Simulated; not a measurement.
Runs of the program on BiSe. The structure is cubic, space group Fm-3m (No. 225). The conventional cell has a = 5.990 Å, b = 5.990 Å, c = 5.990 Å, α = 90.00°, β = 90.00°, γ = 90.00°. Around Bi (site symmetry m-3m) lie 6 Se at 3.00 Å. Se (site symmetry m-3m) has 6 Bi at 3.00 Å as nearest neighbours. Measurements of this composition are mostly on another form, of space group No. 164.

```tsv
task	level	cell	k mesh	smearing	atoms under strain	gap on the mesh (eV)	pressure (GPa)
elastic constants	LDA	as given	6 × 6 × 6	fermi-dirac 0.05 eV	clamped	none	(a)
phonons	LDA	as given	6 × 6 × 6	fermi-dirac 0.05 eV	-	none	-
elastic constants	PBE	as given	6 × 6 × 6	fermi-dirac 0.05 eV	relaxed	none	5.9
single point	PBE	as given	8 × 8 × 8	gaussian 0.029 eV	-	none	5.9
relaxation of cell and atoms	BLYP+D4	relaxed	8 × 8 × 8	fermi-dirac 0.05 eV	-	none	0.0
phonons	PBE	as given	6 × 6 × 6	fermi-dirac 0.05 eV	-	none	-
single point	PBE	as given	8 × 8 × 8	gaussian 0.03 eV	-	none	5.9
elastic constants	PBEsol	as given	6 × 6 × 6	fermi-dirac 0.05 eV	clamped	none	2.6
```

Alike in all rows: potentials or basis built-in PAW; no spin polarisation; cutoff (eV) 420.

**Question.** Fill in the values left out.

**Answer.** (a) 1.1.

Caveats: spin-orbit coupling is left out, which moves the levels of the heavy elements; the PAW data sets come from PBE, with cores solved anew for the run's functional, which leaves a small shift of forces and pressure (some runs); the elastic tensor has a negative eigenvalue, so either the cell is unstable as it stands or the mesh is too thin (some runs); elastic constants of metals need much finer meshes, so these are rough (some runs); the cell is more than 3 GPa from zero pressure, which shifts response properties (some runs); the plane-wave basis is chosen anew once the cell has moved, so the energies of steps on either side of that aren't comparable (some runs); pairwise dispersion overbinds metals, which lowers pressure and volume (some runs).

A k mesh can miss the band edges, and the runs leave out spin-orbit coupling on Bi, Se.

A gap of «none» marks a metal or a gap under the smearing width.

Wall-clock times: PBE single point (2 runs, 2 atoms), 1 to 1.3 s each; LDA elastic-constant run (2 atoms), 5.3 s; LDA phonon run, 5.4 s; PBE phonon run, 5.6 s; PBE elastic-constant run (2 atoms), 5.7 s; BLYP+D4 cell relaxation (2 atoms), 6.1 s; PBEsol elastic-constant run (2 atoms), 13 s. They ran on 2 threads of AMD EPYC 7R43 (Zen 3) or Arm Neoverse V2. Launch command: `dft run input.yaml --threads 2 --pin off --max-ram 5632MiB --backend cpu --events-out ev --progress --plain --runs-dir out`. This isn't a like-for-like benchmark. The hosts were shared with other jobs. The program was a development build.
